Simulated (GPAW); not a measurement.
CoPd3:

```xyz
4
Lattice="3.8504 0.0000 0.0000 0.0000 3.8504 0.0000 0.0000 0.0000 3.8504" Properties=species:S:1:pos:R:3 pbc="T T T"
Pd    1.9252    1.9252    0.0000
Pd    1.9252    0.0000    1.9252
Pd    0.0000    1.9252    1.9252
Co    0.0000    0.0000    0.0000
```

The cell comes from a database or a generator and needn't be the stable form of this composition.

* Program: GPAW 26.7.0
* Task: relaxation of cell and atoms
* Functional: PBEsol
* Potentials or basis: PAW data sets generated in the run's folder for this functional
* Cutoff: 600 eV
* Basis: pw
* k mesh: 5 × 5 × 5
* Occupations: fermi-dirac, width 0.05 eV
* Spin: collinear spin, ferromagnetic start
* Starting moments: [0.0, 0.0, 0.0, 2.0] μB

At the start: pressure -7.0 GPa; volume 14.27 Å³/atom.

**Question.** Where does the relaxation end?

**Answer.** Over 4 steps the energy falls by 11.3 meV/atom and the volume is 13.74 Å³/atom (-3.7 %); space group Pm-3m (No. 221, to 0.05 Å); moment 3.00 μB per cell.

Step by step:
```tsv
step	energy change (eV)	largest force (eV/Å)	pressure (GPa)	volume (Å³)
1	0.0000	0.0000	-6.98	57.08
2	-0.0147	0.0000	-5.86	56.70
3	-0.0451	0.0000	0.41	54.85
4	-0.0454	0.0000	-0.02	54.97
```

Final structure:
```
CELL_PARAMETERS angstrom
3.80223 0.00000 0.00000
0.00000 3.80223 0.00000
0.00000 0.00000 3.80223
ATOMIC_POSITIONS crystal
Pd 0.50000 0.50000 0.00000
Pd 0.50000 0.00000 0.50000
Pd 0.00000 0.50000 0.50000
Co 0.00000 0.00000 0.00000
```

Caveat: each step starts from the last one's moments, so a moment once lost doesn't come back; the real-space grid changes only in steps as the cell moves.

The PBEsol cell relaxation behind this (4 atoms in its input) took 3.9 min (wall time) on one thread of Arm Neoverse V1. The host was shared with other jobs, which can slow a run.
